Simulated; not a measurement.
**Au: from the start to rest**

Wanted: the geometry at rest of Au (a structure type of another compound, with these elements put in), relaxing cell and atoms, and its electronic structure there.

All numbers below are computed with an electronic-structure code (DFT, PBE, no spin polarisation, plane waves, PAW).

**The experiment to reproduce.**

“Mechanisms for carbon adsorption on Au(110)-(2*1): A work function analysis”, 2018, arxiv:1805.06931 quotes, for a bulk crystal of Au at 298 K: lattice constant a 4.078 Å.

The results are compared with them further down.

**1. The system as given**

It takes space group Fm-3m (No. 225, cubic). Conventional cell: a = 4.126 Å, b = 4.126 Å, c = 4.126 Å, α = 90.00°, β = 90.00°, γ = 90.00°. Around Au (site symmetry m-3m) lie 12 Au at 2.92 Å.

Structure file:

```
CELL_PARAMETERS angstrom
0.00000 2.06291 2.06291
2.06291 0.00000 2.06291
2.06291 2.06291 0.00000
ATOMIC_POSITIONS crystal
Au 0.00000 0.00000 0.00000
```

It starts from an earlier solution of the starting cell (checkpoint.read).

**2. The relaxation**

input.yaml reads:

```yaml
crystal:
  lattice:
    - [0.0, 2.062906, 2.062906]
    - [2.062906, 0.0, 2.062906]
    - [2.062906, 2.062906, 0.0]
  atoms:
    - { symbol: Au, position: [0.0, 0.0, 0.0] }
  symmetry: { tolerance: 0.0003 }
kpoints:
  mp_grid: { grid: [14, 14, 14], shift: [0, 0, 0] }
magnetization:
  spin_polarized: false
scf:
  occupations: { method: fermi_dirac, width: 0.0559 }
  lower_state_search: "off"
hamiltonian:
  pseudopotentials: { kind: paw }
  xc: pbe
basis:
  ecutwfc: 420
  fft_grid_basis: typed
relax:
  max_steps: 60
  cell: { p_target: 0.0 }
  f_tol: 0.03
output:
  forces: true
  stress: true
  eigenvalues: true
  bader: true
  populations: true
  elf: true
  write_potential: true
  volumetric_format: npy
  dos:
    e_range: [-12, 8]
    de: 0.05
    projected: { site_lists: { Au: [Au] } }
  write_density: true
checkpoint:
  read: saved_state
```

Run with:

```bash
> dft run input.yaml --threads 2 --pin off --max-ram 3584MiB --backend cpu --events-out ev --progress --plain --runs-dir out
```

The log of the run:

```text
Warning: checkpoint.read: basis.xc_grid differs: saved 1, current 2 (points along each axis for each point of the dense box; where the key is left out runs that use forces, runs that use the stress, dielectric runs by a finite field, finite-displacement phonons, runs of phonons.displacement_patterns under a GGA or a meta-GGA, phonons by method: dfpt, dielectric runs by the response, runs on support functions, runs on PAW files under a meta-GGA or a hybrid on one, runs at kind: all_electron or under a hybrid on a GGA, runs under a text's formulas of a gradient, and runs on PAW files that evaluate rPW86 or Becke's exchange or LYP's correlation can take a finer level, which can go by the root key accuracy; a number is taken as typed: the saved number, typed, holds this deck to the state's level, where the deck is accepted there); the SCF iterates at this deck's level from the saved density; a trajectory continued from that state goes on on another energy surface; basis.xc_grid: 1, typed and accepted, keeps it on the saved one
Warning: RAYON_NUM_THREADS=2 ignored (pool sized by the plan → 2); use --threads N
Engine: dft, aarch64-unknown-linux-gnu
Pseudopotentials: kind: paw
Pseudopotential: Au, paw, valence charge 19, recommended cutoff 420 eV (normal), Au.paw
Functional definition: PBE
  parameter kappa = 0.804
  parameter beta = 0.06672455060314922
  exchange = pbe_x(kappa = kappa, mu = beta*pi^2/3)
  correlation = pbe_c(beta = beta)
Crystal: 1 atoms, lattice volume = 17.558 Å³
Basis set: ecut = 420 eV, 331 PW (Γ), exchange–correlation on 40×40×40 points (8 copies of the dense FFT grid, shifted against one another)
Bands: 14, of which v1, the nominal top of the filled ones, is band 10 counted from 1 (9 counted from 0)
Symmetry: 48 space group operations
Space group: Fm-3m (ITA 225), of the structure as read, at distance tolerance 7.8e-4 Å
k-points: 104 of 2744
Non-local potential: Au, projectors of the file, l = 0: 3, l = 1: 2, l = 2: 2, l = 3: 1
PAW form: soft (Blöchl's): semilocal exchange-correlation on the pseudo side does not see the compensation charge
PAW one-centre angular grid: Au, 590 points (default); XC on 64 Gauss nodes
Initial density: read from a saved state, or passed on in memory by an earlier SCF of this step, an earlier step, the calling program or the single point that the run made first
Initial wavefunctions: pseudopotential atomic-orbital guess
Functional: x = pbe(κ = 0.804, μ = 0.2195149727645171), c = pbe(β = 0.06672455060314922)
iter 1 solved again at ethr=3.11e-7 eV; its pass at ethr=3.10e-3 eV (dr2=5.92e-5 eV) is discarded
SCF iter   1: F=—  HF=-13149.322446 eV  |F-HF|=—  |Δ(HF+E_count)|=         —  Δρ=9.74e-4  dr2=5.63e-5  ethr=3.11e-7  ⟨swp⟩=2.5  Hψ=10848  notcnv=0
preconditioner: auto → none  [insulator: Δε(μ)=0.154 eV  Ē_g=15.739 eV  σ=0.056 eV  W_gap=0.59  n_scr=8 (ndim 8)  ℏωp=29.4 eV  f_vac=0.000  D(μ)=0.28/eV (n_scr^D=0)  ε∞_Penn≈4.5]
SCF iter   2: F=—  HF=-13149.322491 eV  |F-HF|=—  |Δ(HF+E_count)|=   4.52e-5  Δρ=4.63e-4  dr2=1.20e-5  ethr=2.96e-7  ⟨swp⟩=2.6  Hψ=2165  notcnv=0
SCF iter   3: F=—  HF=-13149.322507 eV  |F-HF|=—  |Δ(HF+E_count)|=   1.60e-5  Δρ=1.58e-4  dr2=2.13e-6  ethr=6.31e-8  ⟨swp⟩=2.2  Hψ=2027  notcnv=0
SCF iter   4: F=-13149.322508 eV  HF=-13149.322508 eV  |F-HF|=8.81e-9  |Δ(HF+E_count)|=   1.23e-6  Δρ=1.06e-5  dr2=5.88e-9  ethr=5.26e-10  ⟨swp⟩=6.2  Hψ=8601  notcnv=0
SCF 1 converged in 4 iterations: F = -13149.322508 eV  dr2 = 5.88e-9
relax step   1: F+E_penalty+E_count = -13149.32250823 eV  Δ(F+E_penalty+E_count) = +0.000e0 eV  max|allowed force component| = 0.000e0 eV/Å  Δτ_max = 0.0000 Å  P = +3.407 GPa  Ω = 17.558 Å³  (4 SCF iters, dr2 threshold 1.00e-7 eV, accepted)
Crystal: 1 atoms, lattice volume = 18.695 Å³
Basis set: ecut = 420 eV, 339 PW (Γ), exchange–correlation on 40×40×40 points (8 copies of the dense FFT grid, shifted against one another)
Initial density: handed on by an earlier stage of this run
Initial wavefunctions: those handed on with the density
iter 1 solved again at ethr=2.17e-5 eV; its pass at ethr=3.10e-3 eV (dr2=4.12e-3 eV) is discarded
SCF iter   1: F=—  HF=-13149.315686 eV  |F-HF|=—  |Δ(HF+E_count)|=         —  Δρ=4.48e-3  dr2=4.27e-3  ethr=2.17e-5  ⟨swp⟩=1.0  Hψ=10602  notcnv=0
preconditioner: auto → none  [metal: Δε(μ)=0.070 eV  Ē_g=15.120 eV  σ=0.056 eV  W_gap=0.28  n_scr=8 (ndim 8)  ℏωp=28.5 eV  f_vac=0.000  D(μ)=0.36/eV (n_scr^D=0)]
SCF iter   2: F=—  HF=-13149.314656 eV  |F-HF|=—  |Δ(HF+E_count)|=   1.03e-3  Δρ=2.09e-3  dr2=3.88e-4  ethr=2.17e-5  ⟨swp⟩=2.0  Hψ=1989  notcnv=0
SCF iter   3: F=—  HF=-13149.314542 eV  |F-HF|=—  |Δ(HF+E_count)|=   1.14e-4  Δρ=8.01e-4  dr2=6.04e-5  ethr=2.04e-6  ⟨swp⟩=2.6  Hψ=2358  notcnv=0
SCF iter   4: F=—  HF=-13149.314541 eV  |F-HF|=—  |Δ(HF+E_count)|=   1.81e-6  Δρ=1.44e-4  dr2=1.64e-6  ethr=3.18e-7  ⟨swp⟩=1.2  Hψ=1526  notcnv=0
SCF iter   5: F=-13149.314541 eV  HF=-13149.314541 eV  |F-HF|=2.39e-9  |Δ(HF+E_count)|=   4.46e-7  Δρ=1.31e-5  dr2=1.08e-8  ethr=5.26e-10  ⟨swp⟩=5.1  Hψ=8037  notcnv=0
SCF 2 converged in 5 iterations: F = -13149.314541 eV  dr2 = 1.08e-8
relax step   2: F+E_penalty+E_count = -13149.31454110 eV  Δ(F+E_penalty+E_count) = +7.967e-3 eV  max|allowed force component| = 0.000e0 eV/Å  Δτ_max = 0.0000 Å  P = -4.896 GPa  Ω = 18.695 Å³  energy of the carried Pulay correction = -3.777e-4 eV  (5 SCF iters, dr2 threshold 1.00e-7 eV, rejected (line search))
Crystal: 1 atoms, lattice volume = 18.007 Å³
iter 1 solved again at ethr=9.63e-6 eV; its pass at ethr=3.10e-3 eV (dr2=1.83e-3 eV) is discarded
SCF iter   1: F=—  HF=-13149.326893 eV  |F-HF|=—  |Δ(HF+E_count)|=         —  Δρ=2.73e-3  dr2=1.49e-3  ethr=9.63e-6  ⟨swp⟩=1.2  Hψ=9952  notcnv=0
preconditioner: auto → none  [insulator: Δε(μ)=0.154 eV  Ē_g=15.460 eV  σ=0.056 eV  W_gap=0.58  n_scr=8 (ndim 8)  ℏωp=29.0 eV  f_vac=0.000  D(μ)=0.30/eV (n_scr^D=0)  ε∞_Penn≈4.5]
SCF iter   2: F=—  HF=-13149.326516 eV  |F-HF|=—  |Δ(HF+E_count)|=   3.77e-4  Δρ=1.20e-3  dr2=1.18e-4  ethr=7.86e-6  ⟨swp⟩=2.0  Hψ=1972  notcnv=0
SCF iter   3: F=—  HF=-13149.326474 eV  |F-HF|=—  |Δ(HF+E_count)|=   4.27e-5  Δρ=4.66e-4  dr2=1.88e-5  ethr=6.23e-7  ⟨swp⟩=2.7  Hψ=2382  notcnv=0
SCF iter   4: F=—  HF=-13149.326471 eV  |F-HF|=—  |Δ(HF+E_count)|=   2.57e-6  Δρ=8.16e-5  dr2=4.94e-7  ethr=9.91e-8  ⟨swp⟩=1.3  Hψ=1492  notcnv=0
SCF iter   5: F=—  HF=-13149.326484 eV  |F-HF|=—  |Δ(HF+E_count)|=   1.32e-5  Δρ=7.55e-6  dr2=3.45e-9  ethr=2.60e-9  ⟨swp⟩=2.7  Hψ=2370  notcnv=0
SCF iter   6: F=—  HF=-13149.326484 eV  |F-HF|=—  |Δ(HF+E_count)|=  9.11e-10  Δρ=3.42e-7  dr2=1.93e-11  ethr=1.82e-11  ⟨swp⟩=2.7  Hψ=2504  notcnv=0
SCF iter   7: F=-13149.326484 eV  HF=-13149.326484 eV  |F-HF|=3.64e-12  |Δ(HF+E_count)|=    0.00e0  Δρ=3.23e-8  dr2=5.30e-14  ethr=1.00e-12  ⟨swp⟩=4.9  Hψ=5157  notcnv=0
SCF 3 converged in 7 iterations: F = -13149.326484 eV  dr2 = 5.30e-14
relax step   3: F+E_penalty+E_count = -13149.32648428 eV  Δ(F+E_penalty+E_count) = -3.976e-3 eV  max|allowed force component| = 0.000e0 eV/Å  Δτ_max = 0.0000 Å  P = -0.348 GPa  Ω = 18.007 Å³  energy of the carried Pulay correction = -1.521e-4 eV  (7 SCF iters, accepted)
Crystal: 1 atoms, lattice volume = 17.964 Å³
iter 1 solved again at ethr=1.77e-8 eV; its pass at ethr=3.10e-3 eV (dr2=3.35e-6 eV) is discarded
SCF iter   1: F=—  HF=-13149.326549 eV  |F-HF|=—  |Δ(HF+E_count)|=         —  Δρ=1.66e-4  dr2=5.42e-6  ethr=1.77e-8  ⟨swp⟩=2.0  Hψ=9609  notcnv=0
preconditioner: auto → none  [insulator: Δε(μ)=0.156 eV  Ē_g=15.502 eV  σ=0.056 eV  W_gap=0.59  n_scr=8 (ndim 8)  ℏωp=29.1 eV  f_vac=0.000  D(μ)=0.30/eV (n_scr^D=0)  ε∞_Penn≈4.5]
SCF iter   2: F=—  HF=-13149.326548 eV  |F-HF|=—  |Δ(HF+E_count)|=   1.53e-6  Δρ=7.46e-5  dr2=4.47e-7  ethr=1.77e-8  ⟨swp⟩=2.0  Hψ=2032  notcnv=0
SCF iter   3: F=-13149.326548 eV  HF=-13149.326548 eV  |F-HF|=1.02e-8  |Δ(HF+E_count)|=   1.27e-7  Δρ=2.92e-5  dr2=7.42e-8  ethr=5.26e-10  ⟨swp⟩=8.0  Hψ=9178  notcnv=0
SCF 4 converged in 3 iterations: F = -13149.326548 eV  dr2 = 7.42e-8
relax step   4: F+E_penalty+E_count = -13149.32654765 eV  Δ(F+E_penalty+E_count) = -6.337e-5 eV  max|allowed force component| = 0.000e0 eV/Å  Δτ_max = 0.0000 Å  P = -0.021 GPa  Ω = 17.964 Å³  energy of the carried Pulay correction = -1.379e-4 eV  (3 SCF iters, dr2 threshold 1.00e-7 eV, accepted)
Initial wavefunctions: pseudopotential atomic-orbital guess (no wavefunctions were taken with the density)
iter 1 solved again at ethr=4.55e-10 eV; its pass at ethr=3.10e-3 eV (dr2=8.64e-8 eV) is discarded
SCF iter   1: F=—  HF=-13149.326667 eV  |F-HF|=—  |Δ(HF+E_count)|=         —  Δρ=1.30e-4  dr2=1.72e-7  ethr=4.55e-10  ⟨swp⟩=4.0  Hψ=12496  notcnv=0
preconditioner: auto → none  [insulator: Δε(μ)=0.156 eV  Ē_g=15.503 eV  σ=0.056 eV  W_gap=0.59  n_scr=8 (ndim 8)  ℏωp=29.1 eV  f_vac=0.000  D(μ)=0.30/eV (n_scr^D=0)  ε∞_Penn≈4.5]
SCF iter   2: F=—  HF=-13149.326673 eV  |F-HF|=—  |Δ(HF+E_count)|=   6.87e-6  Δρ=6.54e-5  dr2=3.96e-8  ethr=4.55e-10  ⟨swp⟩=2.2  Hψ=2065  notcnv=0
SCF iter   3: F=—  HF=-13149.326676 eV  |F-HF|=—  |Δ(HF+E_count)|=   2.27e-6  Δρ=1.56e-5  dr2=1.06e-8  ethr=2.08e-10  ⟨swp⟩=2.5  Hψ=2029  notcnv=0
SCF iter   4: F=—  HF=-13149.326676 eV  |F-HF|=—  |Δ(HF+E_count)|=   1.12e-7  Δρ=8.11e-7  dr2=2.77e-11  ethr=5.57e-11  ⟨swp⟩=2.0  Hψ=1964  notcnv=0
SCF iter   5: F=-13149.326676 eV  HF=-13149.326676 eV  |F-HF|=1.82e-12  |Δ(HF+E_count)|=  2.04e-10  Δρ=7.46e-8  dr2=9.42e-14  ethr=1.00e-12  ⟨swp⟩=5.3  Hψ=5590  notcnv=0
SCF 5 converged in 5 iterations: F = -13149.326676 eV  dr2 = 9.42e-14
relax step   5: F+E_penalty+E_count = -13149.32667586 eV  Δ(F+E_penalty+E_count) = -1.282e-4 eV  max|allowed force component| = 0.000e0 eV/Å  Δτ_max = 0.0000 Å  P = -0.026 GPa  Ω = 17.964 Å³  stress off target by 2.56e-2 GPa  SCF on the basis re-selected at this cell (its energy is not comparable with the rows above)  (5 SCF iters)
basis re-selected at this cell: Δ(F+E_penalty+E_count) = -1.282e-4 eV, ΔP = -0.005 GPa vs the last step (what re-selecting the basis moved, of the pressure what is left beyond the Pulay correction that the steps carried, after the strain that the cell walked since its last selection, with what the two solves' SCF thresholds leave and, on support functions, any second-order correction that the steps lacked; it is no measure of the basis error at this ecutwfc). This SCF's stress stands 2.56e-2 GPa from its target on what of the cell is left free (relax.cell.stress_tol is 5.00e-2 GPa) and its largest allowed force component is 0.00e0 eV/Å (relax.f_tol is 3.00e-2 eV/Å): within both
SCF converged after 5 iterations
Free energy (F): -13149.326676 eV
Harris-Foulkes:  -13149.326676 eV  (|F-HF|=1.82e-12)
Internal energy: -13149.323300 eV  (E = F + TS)
E sigma→0 (E₀):  -13149.324988 eV
Entropy (-TS):   -0.003376 eV (-3.376 meV/atom)
Fermi energy:    19.156386 eV
--- Per-component energies (eV) ---
  E_band       = -229.567630
  E_kinetic    = 604.086170
  E_local      = -1782.359929  (includes V_loc(G=0)·N_el)
  E_nonlocal   = 74.375703
  E_hartree    = 755.335700
  E_xc         = -227.656782
  E_vxc        = -274.752824  (∫ρ·V_xc dr)
  E_paw        = -9706.746293  (= ΣΔE_a)
  E_vpaw       = -361.589540  (= ΣTr[D̂ρ^β])
  E_aug_tail   = 0.001386  (compensation charges beyond the density's cutoff)
  E_ewald      = -2866.359255
  E_smearing   = -0.003376  (= −TS)
  E_closure    = -0.000000  (closes the sum)
  Σ components = -13149.326676   (vs F -13149.326676, Δ=0.00e0)
--- Forces (eV/Å), atoms counted from 1 ---
  atom   1  Au     0.00000000     0.00000000     0.00000000
  max |Σ_I F_I| component: 1.85e-32 eV/Å
--- Stress (GPa, compression-positive) ---
       -0.025567      -0.000000      -0.000000
       -0.000000      -0.025567      -0.000000
       -0.000000      -0.000000      -0.025567
  P = ⅓ Tr σ = -0.0256 GPa (-0.256 kbar)
--- Band table (eV; the first three rows and the last of 104) ---
  k-point 0: bands = ["-86.0422", "-37.4089", "-37.4089", "-37.4089", "9.8980", "14.8027", "14.8027", "14.8027", "16.1879", "16.1879", "33.7527", "37.4530", "37.4530", "37.4530"]
  k-point 1: bands = ["-86.0417", "-37.4177", "-37.4102", "-37.4102", "10.0679", "14.7513", "14.8588", "14.8588", "16.1640", "16.1640", "33.9298", "36.3602", "37.6357", "37.6357"]
  k-point 2: bands = ["-86.0405", "-37.4424", "-37.4140", "-37.4140", "10.5542", "14.6385", "14.9884", "14.9884", "16.1344", "16.1344", "33.7888", "34.7664", "38.1145", "38.1145"]
  k-point 103: bands = ["-86.0303", "-37.5387", "-37.5165", "-37.4783", "13.5776", "14.0014", "14.8264", "16.1484", "17.5821", "23.7109", "24.4852", "26.1906", "28.3492", "40.5153"]
--- Relaxed structure (4 steps of the walk, 3 accepted, 1 SCFs on fresh bases) ---
  F+E_penalty+E_count = -13149.32667586 eV   max|allowed force component| = 0.000e0 eV/Å   (the final SCF, on the basis selected at the relaxed cell)
  cell:  # Å, volume = 17.9645 Å³
    - [5.732293537007533e-35, 2.078713631592398, 2.078713631592398]
    - [2.078713631592398, -1.592303760279872e-34, 2.078713631592398]
    - [2.078713631592398, 2.078713631592398, -2.038148813158236e-34]
  atoms:
    - { symbol: Au, position: [0.0, 0.0, 0.0] }
--- Löwdin populations: 1 site ---
  site symbol       q [e]
     0     Au     18.8393
  spilling = 0.008459 (of n_electrons = 19.000000)
--- Bader charges: 1 site ---
  site symbol  charge [e]  shift [e]
     0     Au      0.0000     0.0000
  estimated error of the sums over rays = 5.4e-7 e
```

Run time: 4.7 s. Hardware: 2 threads of an Arm CPU, shared host; peak memory 0.29 GiB.

The steps of the relaxation:

```csv
step,energy from step 1 (eV/cell),largest force component (eV/Å),pressure (GPa),volume (Å³)
1,0.0000,0.0000,3.41,17.56
2x,0.0080,0.0000,-4.90,18.69
3,-0.0040,0.0000,-0.35,18.01
4,-0.0040,0.0000,-0.02,17.96
5,-0.0042,0.0000,-0.03,17.96
```

Step 1 is the start. Step 5 repeats the geometry before on a plane-wave basis chosen anew for that cell, so the energy can jump there without any move; the table keeps such jumps. 1 step was tried and not accepted (marked x).

| input's cell | before | after | change |
| --- | --- | --- | --- |
| a (Å) | 2.917 | 2.940 | +0.8 % |
| b (Å) | 2.917 | 2.940 | +0.8 % |
| c (Å) | 2.917 | 2.940 | +0.8 % |
| volume (Å³/atom) | 17.56 | 17.96 | +2.3 % |

**3. Total and projected density of states**

States per cell by energy window, from dos.tsv and pdos.tsv (tetrahedra; eV from the Fermi level):

```
from    to  total  Au s  Au d
-4.5  -4.0   1.50  0.06  1.42
-4.0  -3.5   1.00  0.04  0.94
-3.5  -3.0   1.08  0.03  1.03
-3.0  -2.5   0.97  0.02  0.94
-2.5  -2.0   1.03  0.03  1.00
-2.0  -1.5   1.00  0.03  0.96
-1.5  -1.0   0.15  0.04  0.10
-1.0  -0.5   0.14  0.05  0.07
-0.5   0.0   0.15  0.06  0.06
 0.0   0.5   0.15  0.06  0.05
 0.5   1.0   0.15  0.07  0.04
 1.0   1.5   0.15  0.07  0.03
 1.5   2.0   0.14  0.07  0.02
 2.0   2.5   0.15  0.08  0.02
 2.5   3.0   0.14  0.08  0.01
 3.0   3.5   0.18  0.11  0.02
```

**4. Atomic charges**

By element, from the tables in the log (a charge is positive for electrons lost): Löwdin charges also hold the electrons that the projection spills.

```csv
element,atoms,Bader charge (e),Bader volume (Å³),Löwdin charge (e)
Au,1,0.00,18.0,+0.16
```

Löwdin charges rest on a small set of atomic orbitals that misses 0.8 % of the electrons, so they need not add up to the cell's charge and can differ from Bader's even in sign.

**5. Maps of the fields**

Maps in the plane spanned by b and c at height 0.000 along a (axes of the input's cell), one cell: b runs left to right (9 points from zero), c bottom to top (9 points), 60° apart. These are the smooth PAW fields, not the true ones near the nuclei.

Valence density. Ten steps from '0' (0.18 e/Å³) to '9' (15.00 e/Å³), finer at the low end (step k begins (100^(k/10) - 1)/99 of the way up):
```
998520258
787520025
355320002
122210000
100001222
320002355
752002578
985202589
997311379
```

ELF. Ten even steps from '0' (0.18) to '9' (0.78):
```
776410146
565410014
244210001
011100000
000000111
210001244
541001456
764101467
975200257
```

Atoms within 0.2 Å of the plane, in fractions of b and c: Au at (0.00, 0.00).

Along short contacts, where the density is least:

```csv
contact,length (Å),minimum at (fraction),density (e/Å³),ELF
Au1–Au1,2.940,0.50,0.261,0.20
```

```
fraction  Au1–Au1
     0.2     5.76
     0.3     1.48
     0.4    0.417
     0.5    0.261
     0.6    0.417
     0.7     1.48
     0.8     5.76
```

(Smooth valence density in e/Å³ at fractions of each contact.)

**6. Summary of results**

```
                                                 quantity                                                                      value
                                                    moves                                                                          2
                                            energy gained                                                               4.0 meV/atom
                                             largest move                                                                     0.00 Å
                     space group (0.01 Å), before / after                                                              Fm-3m / Fm-3m
                                                     cell  a = 2.940 Å, b = 2.940 Å, c = 2.940 Å, α = 60.00°, β = 60.00°, γ = 60.00°
                                                   volume                                                     17.96 Å³/atom (+2.3 %)
                                      pressure at the end                                                                  -0.03 GPa
                                                character                                                                      metal
density of states, mean within 0.25 eV of the Fermi level                                                        0.3 per eV per cell
```

The volume grew by 2.3 %, and the atoms end where they began within the cell; the energy fell by 4.0 meV per atom. Bands cross the Fermi level: a metal; within 0.25 eV of the Fermi level the density of states averages 0.3 per eV per cell.

Measured lattice constant a of Au: 4.078 Å (298 K; quoted in “Mechanisms for carbon adsorption on Au(110)-(2*1): A work function analysis”, 2018, arxiv:1805.06931). This calculation gives 4.157 Å (+1.9 %). The calculation has no thermal expansion or zero-point motion, which count for tenths of a per cent.
